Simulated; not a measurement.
# CaSn: how settings move the results

Aim, for CaSn: sweep the k-point mesh shifted by half a step.

Computed with an electronic-structure code (DFT PBE, scalar-relativistic, plane waves, PAW, unless a step's input says otherwise).

### 1 Starting point

It takes space group Cmcm (No. 63, orthorhombic). The conventional cell has a = 4.828 Å, b = 11.507 Å, c = 4.383 Å, α = 90.00°, β = 90.00°, γ = 90.00°. Ca (site symmetry m2m) is surrounded by 7 Sn at 3.25 to 3.48 Å. Sn (site symmetry m2m) has 2 Sn at 2.93 Å and 5 Ca at 3.25 to 3.31 Å as nearest neighbours.

Coordinates:

```cif
data_structure
_symmetry_space_group_name_H-M 'P 1'
_symmetry_Int_Tables_number 1
_cell_length_a 6.2395
_cell_length_b 6.2395
_cell_length_c 4.3832
_cell_angle_alpha 90.000
_cell_angle_beta 90.000
_cell_angle_gamma 134.482
_cell_volume 121.75
loop_
_atom_site_label
_atom_site_type_symbol
_atom_site_fract_x
_atom_site_fract_y
_atom_site_fract_z
_atom_site_occupancy
Ca1 Ca 0.13331 0.86669 0.25000 1
Ca2 Ca 0.86669 0.13331 0.75000 1
Sn1 Sn 0.41565 0.58435 0.25000 1
Sn2 Sn 0.58435 0.41565 0.75000 1
```

Source of the structure: the Materials Project (structure only). It is taken as it stands there.

### 2 The base input

input.yaml

```yaml
crystal:
  lattice:
    - [2.4137587036, -5.7536516561, 0.0]
    - [2.4137587036, 5.7536516561, 0.0]
    - [0.0, 0.0, 4.38320957]
  atoms:
    - { symbol: Ca, position: [0.1333139, 0.8666861, 0.25] }
    - { symbol: Ca, position: [0.8666861, 0.1333139, 0.75] }
    - { symbol: Sn, position: [0.4156536, 0.5843464, 0.25] }
    - { symbol: Sn, position: [0.5843464, 0.4156536, 0.75] }
basis:
  ecutwfc: 420
kpoints:
  mp_grid: { grid: [10, 10, 10] }
hamiltonian:
  xc: pbe
scf:
  occupations: { method: gaussian, width: 0.1 }
output:
  forces: true
  stress: true
  eigenvalues: true
  populations: true
```

Its results, from an earlier run: -3921.1855 eV/atom at zero smearing, pressure 0.47 GPa, largest force 0.172 eV/Å, no gap on the mesh, in 7 SCF cycles and 10 s.

### 3 K-point mesh shifted by half a step: 4×4×4

input.yaml, as its differences from that of step 2:

```diff
@@ -13,3 +13,3 @@
 kpoints:
-  mp_grid: { grid: [10, 10, 10] }
+  mp_grid: { grid: [4, 4, 4], shift: [0.5, 0.5, 0.5] }
 hamiltonian:
@@ -22,2 +22 @@
   eigenvalues: true
-  populations: true
```

The program printed:

```text
Warning: RAYON_NUM_THREADS=2 ignored (pool sized by the plan → 2); use --threads N
Engine: dft, x86_64-unknown-linux-gnu
Pseudopotentials: kind: paw
Pseudopotential: Ca, paw, valence charge 10, recommended cutoff 420 eV (normal), Ca.paw
Pseudopotential: Sn, paw, valence charge 14, recommended cutoff 420 eV (normal), Sn.paw
Functional definition: PBE
  parameter kappa = 0.804
  parameter beta = 0.06672455060314922
  exchange = pbe_x(kappa = kappa, mu = beta*pi^2/3)
  correlation = pbe_c(beta = beta)
Crystal: 4 atoms, lattice volume = 121.747 Å³
Basis set: ecut = 420 eV, 2373 PW (Γ), exchange–correlation on 90×90×60 points (8 copies of the dense FFT grid, shifted against one another)
Bands: 29, of which v1, the nominal top of the filled ones, is band 24 counted from 1 (23 counted from 0)
Symmetry: 8 space group operations
Space group: Cmcm (ITA 63), of the structure as read, at distance tolerance 5.0e-5 Å
k-points: 12 of 64
Non-local potential: Ca, projectors of the file, l = 0: 3, l = 1: 2, l = 2: 2
Non-local potential: Sn, projectors of the file, l = 0: 2, l = 1: 2, l = 2: 2, l = 3: 2
PAW form: soft (Blöchl's): semilocal exchange-correlation on the pseudo side does not see the compensation charge
PAW one-centre angular grid: Ca, 110 points (default); XC on 64 Gauss nodes
PAW one-centre angular grid: Sn, 590 points (default); XC on 64 Gauss nodes
Initial density: superposition of atomic densities (neutral atoms: chi_scale 0, normalization atom), corrected by the library's trained network
Initial wavefunctions: pseudopotential atomic-orbital guess
Functional: x = pbe(κ = 0.804, μ = 0.2195149727645171), c = pbe(β = 0.06672455060314922)
SCF iter   1: F=—  HF=-15684.818364 eV  |F-HF|=—  |Δ(HF+E_count)|=         —  Δρ=1.71e-3  dr2=6.32e-3  ethr=1.77e-3  ⟨swp⟩=10.1  Hψ=1935  notcnv=0
preconditioner: auto → Resta (q_TF=auto, 2.336 Å⁻¹)  ε∞=5.5  [insulator: Δε(μ)=0.219 eV  Ē_g=5.513 eV  σ=0.100 eV  W_gap=0.86  n_scr=26 (ndim 8)  ℏωp=11.7 eV  f_vac=0.000  D(μ)=0.84/eV (n_scr^D=2)  ε∞_Penn≈5.5]
SCF iter   2: F=—  HF=-15684.818408 eV  |F-HF|=—  |Δ(HF+E_count)|=   4.32e-5  Δρ=9.78e-4  dr2=1.74e-3  ethr=1.32e-5  ⟨swp⟩=2.7  Hψ=658  notcnv=0
SCF iter   3: F=—  HF=-15684.818333 eV  |F-HF|=—  |Δ(HF+E_count)|=   7.48e-5  Δρ=1.89e-4  dr2=5.79e-5  ethr=3.62e-6  ⟨swp⟩=2.0  Hψ=411  notcnv=0
SCF iter   4: F=—  HF=-15684.818364 eV  |F-HF|=—  |Δ(HF+E_count)|=   3.10e-5  Δρ=4.58e-5  dr2=4.18e-6  ethr=1.21e-7  ⟨swp⟩=2.8  Hψ=610  notcnv=0
SCF iter   5: F=—  HF=-15684.818365 eV  |F-HF|=—  |Δ(HF+E_count)|=   1.29e-6  Δρ=1.52e-5  dr2=2.97e-7  ethr=8.70e-9  ⟨swp⟩=2.0  Hψ=533  notcnv=0
SCF iter   6: F=-15684.818365 eV  HF=-15684.818365 eV  |F-HF|=3.62e-9  |Δ(HF+E_count)|=   2.58e-8  Δρ=3.68e-6  dr2=1.93e-8  ethr=2.08e-10  ⟨swp⟩=9.2  Hψ=1727  notcnv=0
SCF 1 converged in 6 iterations: F = -15684.818365 eV  dr2 = 1.93e-8
SCF converged after 6 iterations
Free energy (F): -15684.818365 eV
Harris-Foulkes:  -15684.818365 eV  (|F-HF|=3.62e-9)
Internal energy: -15684.814259 eV  (E = F + TS)
E sigma→0 (E₀):  -15684.816312 eV
Entropy (-TS):   -0.004106 eV (-1.027 meV/atom)
Fermi energy:    8.371840 eV
--- Per-component energies (eV) ---
  E_band       = -500.614827
  E_kinetic    = 931.129694
  E_local      = -3643.076510  (includes V_loc(G=0)·N_el)
  E_nonlocal   = 62.757773
  E_hartree    = 1763.714650
  E_xc         = -1039.485051
  E_vxc        = -534.723065  (∫ρ·V_xc dr)
  E_paw        = -9991.911289  (= ΣΔE_a)
  E_vpaw       = -844.132536  (= ΣTr[D̂ρ^β])
  E_aug_tail   = -0.000013  (compensation charges beyond the density's cutoff)
  E_ewald      = -3767.943511
  E_smearing   = -0.004106  (= −TS)
  E_closure    = 0.000000  (closes the sum)
  Σ components = -15684.818365   (vs F -15684.818365, Δ=0.00e0)
--- Forces (eV/Å), atoms counted from 1 ---
  atom   1  Ca     0.00000000    -0.03503239     0.00000000
  atom   2  Ca    -0.00000000     0.03503239     0.00000000
  atom   3  Sn    -0.00000000     0.17308251     0.00000000
  atom   4  Sn     0.00000000    -0.17308251     0.00000000
  max |Σ_I F_I| component: 2.78e-17 eV/Å
--- Stress (GPa, compression-positive) ---
        0.107685       0.000000      -0.000000
        0.000000       1.185452       0.000000
       -0.000000       0.000000      -0.082150
  P = ⅓ Tr σ = 0.4037 GPa (4.037 kbar)
--- Band table (eV; the first three rows and the last of 12) ---
  k-point 0: bands = ["-33.1504", "-33.1411", "-14.2326", "-14.1916", "-14.1863", "-14.1613", "-14.1407", "-14.1172", "-12.9594", "-12.8518", "-12.7618", "-12.7543", "-12.7142", "-12.6762", "-12.6576", "-12.6376", "-12.5996", "-12.5957", "-0.6330", "2.9341", "5.3120", "6.5093", "6.7299", "7.4773", "9.5471", "10.1016", "10.2335", "10.7108", "11.3559"]
  k-point 1: bands = ["-33.1470", "-33.1432", "-14.2111", "-14.1924", "-14.1910", "-14.1843", "-14.1447", "-14.1368", "-12.9021", "-12.8166", "-12.7921", "-12.7479", "-12.7337", "-12.7184", "-12.6439", "-12.6373", "-12.6046", "-12.6022", "0.2908", "1.8826", "5.7572", "6.2156", "6.6110", "7.3148", "8.2822", "9.0031", "10.5849", "11.0402", "11.6351"]
  k-point 2: bands = ["-33.1491", "-33.1421", "-14.2277", "-14.2004", "-14.1888", "-14.1646", "-14.1436", "-14.1245", "-12.9590", "-12.8451", "-12.7611", "-12.7504", "-12.7128", "-12.6763", "-12.6549", "-12.6396", "-12.5980", "-12.5963", "-0.3375", "2.8515", "4.7287", "6.3462", "6.6674", "7.3912", "9.2624", "10.0984", "10.3109", "10.7796", "11.2082"]
  k-point 11: bands = ["-33.1463", "-33.1441", "-14.2201", "-14.2048", "-14.1940", "-14.1837", "-14.1357", "-14.1284", "-12.9029", "-12.8176", "-12.7870", "-12.7426", "-12.7330", "-12.7170", "-12.6408", "-12.6385", "-12.6042", "-12.6029", "0.3421", "1.8683", "4.6152", "5.9151", "7.2947", "8.1490", "8.8345", "9.5716", "10.6787", "10.7719", "11.3934"]
```

Wall time 0.77 s (2 threads of an x86-64 CPU, shared host); peak memory 0.45 GiB.

Read-out: -3921.2041 eV/atom at zero smearing, pressure 0.40 GPa, largest force 0.173 eV/Å and no gap on the mesh.

### 4 K-point mesh shifted by half a step: 6×6×6

input.yaml, as its differences from that of step 3:

```diff
@@ -13,3 +13,3 @@
 kpoints:
-  mp_grid: { grid: [4, 4, 4], shift: [0.5, 0.5, 0.5] }
+  mp_grid: { grid: [6, 6, 6], shift: [0.5, 0.5, 0.5] }
 hamiltonian:
```

The program printed:

```text
Warning: RAYON_NUM_THREADS=2 ignored (pool sized by the plan → 2); use --threads N
[... 9 set-up lines as earlier in the session ...]
Crystal: 4 atoms, lattice volume = 121.747 Å³
Basis set: ecut = 420 eV, 2373 PW (Γ), exchange–correlation on 90×90×60 points (8 copies of the dense FFT grid, shifted against one another)
Bands: 29, of which v1, the nominal top of the filled ones, is band 24 counted from 1 (23 counted from 0)
[... 2 set-up lines as earlier in the session ...]
k-points: 36 of 216
[... 8 set-up lines as earlier in the session ...]
SCF iter   1: F=—  HF=-15684.758590 eV  |F-HF|=—  |Δ(HF+E_count)|=         —  Δρ=1.57e-3  dr2=9.96e-3  ethr=1.77e-3  ⟨swp⟩=9.5  Hψ=5688  notcnv=0
preconditioner: auto → Kerker (q_TF=auto, 2.336 Å⁻¹)  [metal: Δε(μ)=0.056 eV  Ē_g=5.511 eV  σ=0.100 eV  W_gap=0.30  n_scr=26 (ndim 8)  ℏωp=11.7 eV  f_vac=0.000  D(μ)=2.14/eV (n_scr^D=8)]
SCF iter   2: F=—  HF=-15684.758379 eV  |F-HF|=—  |Δ(HF+E_count)|=   2.11e-4  Δρ=1.04e-3  dr2=4.74e-3  ethr=2.08e-5  ⟨swp⟩=1.8  Hψ=1430  notcnv=0
SCF iter   3: F=—  HF=-15684.757366 eV  |F-HF|=—  |Δ(HF+E_count)|=   1.01e-3  Δρ=2.02e-4  dr2=1.44e-4  ethr=9.88e-6  ⟨swp⟩=2.0  Hψ=1231  notcnv=0
SCF iter   4: F=—  HF=-15684.757352 eV  |F-HF|=—  |Δ(HF+E_count)|=   1.45e-5  Δρ=1.08e-4  dr2=3.07e-5  ethr=3.01e-7  ⟨swp⟩=2.0  Hψ=1242  notcnv=0
SCF iter   5: F=—  HF=-15684.757370 eV  |F-HF|=—  |Δ(HF+E_count)|=   1.83e-5  Δρ=2.85e-5  dr2=3.38e-6  ethr=6.41e-8  ⟨swp⟩=2.0  Hψ=1164  notcnv=0
SCF iter   6: F=—  HF=-15684.757370 eV  |F-HF|=—  |Δ(HF+E_count)|=   3.46e-7  Δρ=9.80e-6  dr2=2.71e-7  ethr=7.05e-9  ⟨swp⟩=3.0  Hψ=1843  notcnv=0
SCF iter   7: F=-15684.757370 eV  HF=-15684.757370 eV  |F-HF|=6.75e-10  |Δ(HF+E_count)|=   1.82e-8  Δρ=2.92e-6  dr2=1.38e-8  ethr=2.08e-10  ⟨swp⟩=8.9  Hψ=4540  notcnv=0
SCF 1 converged in 7 iterations: F = -15684.757370 eV  dr2 = 1.38e-8
SCF converged after 7 iterations
Free energy (F): -15684.757370 eV
Harris-Foulkes:  -15684.757370 eV  (|F-HF|=6.75e-10)
Internal energy: -15684.746659 eV  (E = F + TS)
E sigma→0 (E₀):  -15684.752015 eV
Entropy (-TS):   -0.010710 eV (-2.678 meV/atom)
Fermi energy:    8.465194 eV
--- Per-component energies (eV) ---
  E_band       = -500.946502
  E_kinetic    = 931.126482
  E_local      = -3642.645029  (includes V_loc(G=0)·N_el)
  E_nonlocal   = 62.781188
  E_hartree    = 1763.328437
  E_xc         = -1039.416183
  E_vxc        = -534.638350  (∫ρ·V_xc dr)
  E_paw        = -9991.978031  (= ΣΔE_a)
  E_vpaw       = -844.230517  (= ΣTr[D̂ρ^β])
  E_aug_tail   = -0.000013  (compensation charges beyond the density's cutoff)
  E_ewald      = -3767.943511
  E_smearing   = -0.010710  (= −TS)
  E_closure    = 0.000000  (closes the sum)
  Σ components = -15684.757370   (vs F -15684.757370, Δ=0.00e0)
--- Forces (eV/Å), atoms counted from 1 ---
  atom   1  Ca    -0.00000000    -0.03455361     0.00000000
  atom   2  Ca     0.00000000     0.03455361     0.00000000
  atom   3  Sn    -0.00000000     0.19131269     0.00000000
  atom   4  Sn     0.00000000    -0.19131269     0.00000000
  max |Σ_I F_I| component: 2.78e-17 eV/Å
--- Stress (GPa, compression-positive) ---
        0.174033       0.000000      -0.000000
        0.000000       0.854607       0.000000
       -0.000000       0.000000       0.235786
  P = ⅓ Tr σ = 0.4215 GPa (4.215 kbar)
--- Band table (eV; the first three rows and the last of 36) ---
  k-point 0: bands = ["-33.1400", "-33.1298", "-14.2227", "-14.1798", "-14.1719", "-14.1476", "-14.1270", "-14.1037", "-12.9823", "-12.8786", "-12.7834", "-12.7818", "-12.7380", "-12.6942", "-12.6855", "-12.6618", "-12.6271", "-12.6126", "-0.8237", "2.9064", "5.6146", "6.7116", "6.7998", "7.9464", "9.5721", "9.7416", "10.3180", "10.4649", "11.5057"]
  k-point 1: bands = ["-33.1382", "-33.1308", "-14.2115", "-14.1812", "-14.1764", "-14.1611", "-14.1310", "-14.1175", "-12.9563", "-12.8478", "-12.8054", "-12.7747", "-12.7486", "-12.7129", "-12.6744", "-12.6625", "-12.6272", "-12.6216", "-0.3918", "2.5482", "5.7297", "6.0153", "6.7897", "7.8457", "8.7548", "9.5857", "10.6130", "10.8731", "11.3555"]
  k-point 2: bands = ["-33.1354", "-33.1327", "-14.1940", "-14.1827", "-14.1813", "-14.1768", "-14.1370", "-14.1328", "-12.9085", "-12.8516", "-12.7990", "-12.7660", "-12.7585", "-12.7492", "-12.6660", "-12.6632", "-12.6280", "-12.6277", "0.4379", "1.5488", "5.7896", "6.4131", "6.8237", "7.4309", "8.1149", "8.6565", "10.7554", "10.9251", "11.7471"]
  k-point 35: bands = ["-33.1348", "-33.1334", "-14.2085", "-14.2000", "-14.1837", "-14.1765", "-14.1228", "-14.1193", "-12.9088", "-12.8521", "-12.7936", "-12.7646", "-12.7591", "-12.7471", "-12.6639", "-12.6633", "-12.6287", "-12.6279", "0.5861", "1.6303", "4.6306", "5.5363", "7.4000", "7.9846", "9.0307", "9.5687", "10.7199", "10.9689", "11.2547"]
```

Run time: 1.8 s. Hardware: 2 threads of an x86-64 CPU, shared host; peak memory 0.47 GiB.

Result: -3921.1880 eV/atom at zero smearing, pressure 0.42 GPa, largest force 0.191 eV/Å and no gap on the mesh.

### 5 K-point mesh shifted by half a step: 8×8×8

input.yaml, as its differences from that of step 4:

```diff
@@ -13,3 +13,3 @@
 kpoints:
-  mp_grid: { grid: [6, 6, 6], shift: [0.5, 0.5, 0.5] }
+  mp_grid: { grid: [8, 8, 8], shift: [0.5, 0.5, 0.5] }
 hamiltonian:
```

The program printed:

```text
Warning: RAYON_NUM_THREADS=2 ignored (pool sized by the plan → 2); use --threads N
[... 9 set-up lines as earlier in the session ...]
Crystal: 4 atoms, lattice volume = 121.747 Å³
Basis set: ecut = 420 eV, 2373 PW (Γ), exchange–correlation on 90×90×60 points (8 copies of the dense FFT grid, shifted against one another)
Bands: 29, of which v1, the nominal top of the filled ones, is band 24 counted from 1 (23 counted from 0)
[... 2 set-up lines as earlier in the session ...]
k-points: 80 of 512
[... 8 set-up lines as earlier in the session ...]
SCF iter   1: F=—  HF=-15684.750615 eV  |F-HF|=—  |Δ(HF+E_count)|=         —  Δρ=1.44e-3  dr2=7.66e-3  ethr=1.77e-3  ⟨swp⟩=9.8  Hψ=12813  notcnv=0
preconditioner: auto → Kerker (q_TF=auto, 2.336 Å⁻¹)  [metal: Δε(μ)=0.077 eV  Ē_g=5.510 eV  σ=0.100 eV  W_gap=0.39  n_scr=26 (ndim 8)  ℏωp=11.7 eV  f_vac=0.000  D(μ)=2.07/eV (n_scr^D=8)]
SCF iter   2: F=—  HF=-15684.750668 eV  |F-HF|=—  |Δ(HF+E_count)|=   5.31e-5  Δρ=9.33e-4  dr2=3.50e-3  ethr=1.60e-5  ⟨swp⟩=1.9  Hψ=3219  notcnv=0  defer=1
SCF iter   3: F=—  HF=-15684.750030 eV  |F-HF|=—  |Δ(HF+E_count)|=   6.39e-4  Δρ=1.70e-4  dr2=1.14e-4  ethr=7.28e-6  ⟨swp⟩=2.0  Hψ=2734  notcnv=0  defer=1
SCF iter   4: F=—  HF=-15684.750015 eV  |F-HF|=—  |Δ(HF+E_count)|=   1.51e-5  Δρ=8.12e-5  dr2=1.53e-5  ethr=2.37e-7  ⟨swp⟩=2.5  Hψ=3375  notcnv=0  defer=1
SCF iter   5: F=—  HF=-15684.750034 eV  |F-HF|=—  |Δ(HF+E_count)|=   1.94e-5  Δρ=2.39e-5  dr2=2.26e-6  ethr=3.18e-8  ⟨swp⟩=2.2  Hψ=2914  notcnv=0  defer=1
SCF iter   6: F=—  HF=-15684.750034 eV  |F-HF|=—  |Δ(HF+E_count)|=   3.43e-7  Δρ=8.43e-6  dr2=2.04e-7  ethr=4.70e-9  ⟨swp⟩=2.5  Hψ=3588  notcnv=0  defer=1
SCF iter   7: F=-15684.750034 eV  HF=-15684.750034 eV  |F-HF|=2.76e-9  |Δ(HF+E_count)|=   1.34e-8  Δρ=2.69e-6  dr2=1.31e-8  ethr=2.08e-10  ⟨swp⟩=9.1  Hψ=10683  notcnv=0
SCF 1 converged in 7 iterations: F = -15684.750034 eV  dr2 = 1.31e-8
SCF converged after 7 iterations
Free energy (F): -15684.750034 eV
Harris-Foulkes:  -15684.750034 eV  (|F-HF|=2.76e-9)
Internal energy: -15684.739852 eV  (E = F + TS)
E sigma→0 (E₀):  -15684.744943 eV
Entropy (-TS):   -0.010182 eV (-2.545 meV/atom)
Fermi energy:    8.433583 eV
--- Per-component energies (eV) ---
  E_band       = -500.697670
  E_kinetic    = 931.189826
  E_local      = -3642.933943  (includes V_loc(G=0)·N_el)
  E_nonlocal   = 62.783119
  E_hartree    = 1763.579401
  E_xc         = -1039.445046
  E_vxc        = -534.675843  (∫ρ·V_xc dr)
  E_paw        = -9991.969685  (= ΣΔE_a)
  E_vpaw       = -844.221712  (= ΣTr[D̂ρ^β])
  E_aug_tail   = -0.000013  (compensation charges beyond the density's cutoff)
  E_ewald      = -3767.943511
  E_smearing   = -0.010182  (= −TS)
  E_closure    = 0.000000  (closes the sum)
  Σ components = -15684.750034   (vs F -15684.750034, Δ=0.00e0)
--- Forces (eV/Å), atoms counted from 1 ---
  atom   1  Ca     0.00000000    -0.04274158     0.00000000
  atom   2  Ca    -0.00000000     0.04274158     0.00000000
  atom   3  Sn    -0.00000000     0.19320685     0.00000000
  atom   4  Sn     0.00000000    -0.19320685     0.00000000
  max |Σ_I F_I| component: 8.67e-19 eV/Å
--- Stress (GPa, compression-positive) ---
        0.055787       0.000000      -0.000000
        0.000000       0.918996       0.000000
       -0.000000       0.000000       0.404505
  P = ⅓ Tr σ = 0.4598 GPa (4.598 kbar)
--- Band table (eV; the first three rows and the last of 80) ---
  k-point 0: bands = ["-33.1434", "-33.1329", "-14.2288", "-14.1810", "-14.1722", "-14.1477", "-14.1316", "-14.1035", "-12.9721", "-12.8698", "-12.7701", "-12.7693", "-12.7274", "-12.6827", "-12.6741", "-12.6513", "-12.6155", "-12.6001", "-0.8828", "2.8939", "5.7519", "6.7463", "6.9707", "8.2058", "9.3116", "9.6127", "10.3921", "10.6091", "11.4404"]
  k-point 1: bands = ["-33.1423", "-33.1334", "-14.2221", "-14.1824", "-14.1752", "-14.1570", "-14.1333", "-14.1127", "-12.9573", "-12.8514", "-12.7813", "-12.7648", "-12.7340", "-12.6933", "-12.6661", "-12.6520", "-12.6154", "-12.6059", "-0.6356", "2.7456", "5.9726", "6.0001", "6.8072", "8.1443", "9.1926", "9.8588", "10.3243", "10.3422", "11.4989"]
  k-point 2: bands = ["-33.1405", "-33.1345", "-14.2103", "-14.1842", "-14.1798", "-14.1696", "-14.1378", "-14.1264", "-12.9287", "-12.8195", "-12.8075", "-12.7573", "-12.7411", "-12.7139", "-12.6579", "-12.6525", "-12.6154", "-12.6125", "-0.1508", "2.2268", "5.5883", "6.3432", "6.8780", "7.8690", "8.3500", "9.2032", "10.4503", "11.0365", "11.3919"]
  k-point 79: bands = ["-33.1377", "-33.1368", "-14.2125", "-14.2064", "-14.1853", "-14.1799", "-14.1245", "-14.1225", "-12.8896", "-12.8465", "-12.7762", "-12.7515", "-12.7480", "-12.7416", "-12.6520", "-12.6517", "-12.6167", "-12.6161", "0.7271", "1.5167", "4.6781", "5.3664", "7.4688", "7.9103", "9.1243", "9.5403", "10.7526", "11.0615", "11.1593"]
```

Wall time 3.9 s (2 threads of an x86-64 CPU, shared host); peak memory 0.58 GiB.

Result: -3921.1862 eV/atom at zero smearing, pressure 0.46 GPa, largest force 0.193 eV/Å and no gap on the mesh.

### 6 Summary: the k-point mesh shifted by half a step

ΔE: energy per atom at zero smearing, less that of the base run (10×10×10 mesh through Γ, Gaussian smearing of 0.1 eV). Pressure is positive in compression.

| shifted mesh | ΔE (meV/atom) | pressure (GPa) | largest change of a force component (eV/Å) | irreducible points | SCF cycles | CPU time |
| --- | --- | --- | --- | --- | --- | --- |
| 4×4×4 | -18.6 | 0.40 | 0.002 | 12 | 6 | 1.4 s |
| 6×6×6 | -2.50 | 0.42 | 0.020 | 36 | 7 | 3.5 s |
| 8×8×8 | -0.73 | 0.46 | 0.022 | 80 | 7 | 7.5 s |

The times were taken beside other jobs on the same host; read them as orders of magnitude.

### 7 What came out

| quantity | value |
| --- | --- |
| largest energy shift, k-point mesh shifted by half a step | -18.6 meV/atom at 4×4×4 |

**Reading.** The densest shifted mesh lands 0.73 meV/atom from the base run.
